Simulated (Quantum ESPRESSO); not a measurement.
Runs of Quantum ESPRESSO 7.5 on MnSe. It takes space group Fm-3m (No. 225, cubic). Conventional cell: a = 5.469 Å, b = 5.469 Å, c = 5.469 Å, α = 90.00°, β = 90.00°, γ = 90.00°. Se (site symmetry m-3m) has 6 Mn at 2.73 Å as nearest neighbours. Mn (site symmetry m-3m) is surrounded by 6 Se at 2.73 Å. The cell is a database's computed one.

```tsv
task	level	potentials or basis	spin	cell	k mesh	cutoff (eV)	smearing	form of the LDA correlation	mixing beta	q mesh	iterations	mesh quality	gap on the mesh (eV)	pressure (GPa)	moment (μB)
phonons	LDA	JTH 2.0 LDA	collinear, ferromagnetic start	relaxed	8 × 8 × 8	490	cold 0.136 eV	PW92	0.3	-	-	not flagged	none	-	3.94
phonons	LDA	JTH 2.0 LDA	collinear, ferromagnetic start	relaxed	7 × 7 × 7	490	cold 0.136 eV	PW92	0.3	-	-	not flagged	none	-	4.03
band structure	LDA	PseudoDojo 0.4.1 SR LDA standard	collinear, ferromagnetic start	as given	8 × 8 × 8	1306	fermi-dirac 0.05 eV	PW92	0.3	-	-	not flagged	none	-9.0	4.66
phonon dispersion	LDA	JTH 2.0 LDA	collinear, ferromagnetic start	relaxed	6 × 6 × 6	490	gaussian 0.136 eV	PW92	0.3	2 × 2 × 2	-	coarse	none	-	(a)
band structure	PBEsol	PseudoDojo 0.4.1 SR PBEsol standard	collinear, ferromagnetic start	as given	8 × 8 × 8	1306	fermi-dirac 0.05 eV	-	0.3	-	-	not flagged	none	-5.9	(b)
phonons	PBEsol	GBRV 1.5 PBEsol	collinear, ferromagnetic start	relaxed	8 × 8 × 8	612	methfessel-paxton 0.136 eV	-	0.3	-	-	not flagged	none	0.0	4.58
energy-loss spectrum	LDA	GBRV 1.5 LDA	off	as given	4 × 4 × 4, shifted	612	cold 0.272 eV	PZ81	0.5	-	200	coarse	none	-24.8	-
```

Question: Estimate the missing entries.

Answer: (a) 4.17; (b) 4.72.

Caveats: some runs use coarse meshes; semilocal functionals often make such compounds metallic where correlation or magnetic order opens a gap, which also shifts bond lengths; a cell with one magnetic atom can't hold antiferromagnetic order, which such compounds often take (some runs); the mesh is thin for the phonons of a metal (some runs); the cutoff lies well under what these potentials need, so the values aren't converged (some runs); the cutoff is low for these files, which shifts pressure and relaxed volume (some runs); some modes are imaginary (some runs).

A k mesh can miss the band edges, and the runs leave out spin-orbit coupling on Se.

A gap of «none» marks a metal or a gap under the smearing width.

Not every run made on this cell is shown here.

Time and hardware: 7 timed runs behind this took 1.7 to 14 min of wall time each (median 7.2 min), on one thread of various Arm Neoverse and Intel Xeon processors. Among them: PBEsol band structure (2 atoms), 2.6 min; LDA band structure (2 atoms), 3.7 min; PBEsol phonon run, 7.2 min; LDA phonon run (2 runs), 8.7 to 12 min each. Each time covers all that its run computed. The hosts were shared with other jobs.
